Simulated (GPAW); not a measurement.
Crystal: Se.

```
Se
1.0
     2.81056    0.00000    0.00000
     0.00000    2.81056    0.00000
     0.00000    0.00000    2.81056
Se
1
Direct
  0.00000 0.00000 0.00000
```

This isn't the form of Se at room conditions, which is trigonal, of chains.

* Program: GPAW 26.7.0
* Task: relaxation of cell and atoms
* Functional: LDA
* Potentials or basis: the program's PAW data sets (release 1.2.1) made for this functional
* Cutoff: 600 eV
* Basis: pw
* k mesh: 7 × 7 × 7
* Occupations: fermi-dirac, width 0.05 eV
* Spin: no spin polarisation

At the start: pressure -3.8 GPa; volume 22.20 Å³/atom.

Q: How do energy, volume and symmetry change on relaxing?

A: Over 4 steps the energy falls by 14.8 meV/atom and the volume is 21.10 Å³/atom (-5.0 %); space group Pm-3m (No. 221, to 0.05 Å).

The path:
```csv
step,energy change (eV),largest force (eV/Å),pressure (GPa),volume (Å³)
1,0.0000,0.0000,-3.83,22.20
2,-0.0099,0.0000,-2.24,21.70
3,-0.0148,0.0000,0.18,21.05
4,-0.0148,0.0000,-0.01,21.10
```

Final structure:
```
Se
1.0
     2.76329    0.00000    0.00000
     0.00000    2.76329    0.00000
     0.00000    0.00000    2.76329
Se
1
Direct
  0.00000 0.00000 0.00000
```

Caveat: the real-space grid changes only in steps as the cell moves.

Timing: the LDA cell relaxation behind this took 6.8 s of wall time on one thread of Arm Neoverse V2. The host was shared with other jobs, which can slow a run.
